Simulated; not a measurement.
# What DFT gives for La3In

```
CELL_PARAMETERS angstrom
5.10514 0.00000 0.00000
0.00000 5.10514 0.00000
0.00000 0.00000 5.10514
ATOMIC_POSITIONS crystal
La 0.00000 0.50000 0.50000
La 0.50000 0.00000 0.50000
La 0.50000 0.50000 0.00000
In 0.00000 0.00000 0.00000
```

The numbers come from plane-wave PAW DFT: PBE, no spin polarisation, 420 eV, 7×7×7 Γ-centred k points, fermi-dirac occupations (width 0.1369 eV). Nothing was relaxed.

**Charges.** Bader charges in e: La +0.48, In -1.43. In the mean La gives up most and In takes most.
**Stress.** The pressure is -0.4 GPa (compression positive), so with the atoms held at these fractions the cell is close to zero pressure.
**Electronic structure.** It is a metal, with about 5.5 states/eV a cell as the mean within 0.25 eV of the Fermi level, mostly La d (73 %).
**Formation energy.** -0.30 eV an atom against the elements' usual phases (free molecules for gases, crystals otherwise, with no correction for O₂ or N₂), so it is bound against them; other compounds may still compete. Relaxing would lower it.

Origin: a database entry at a rescaled volume. Caveats: many states at the Fermi level without spin polarisation, so a magnetic state may lie lower; f levels without a U or exact exchange are poorly placed.

Time and hardware: the run behind this (4 atoms in its input) needed 26 s on one thread (processor not recorded). The program was a development build.
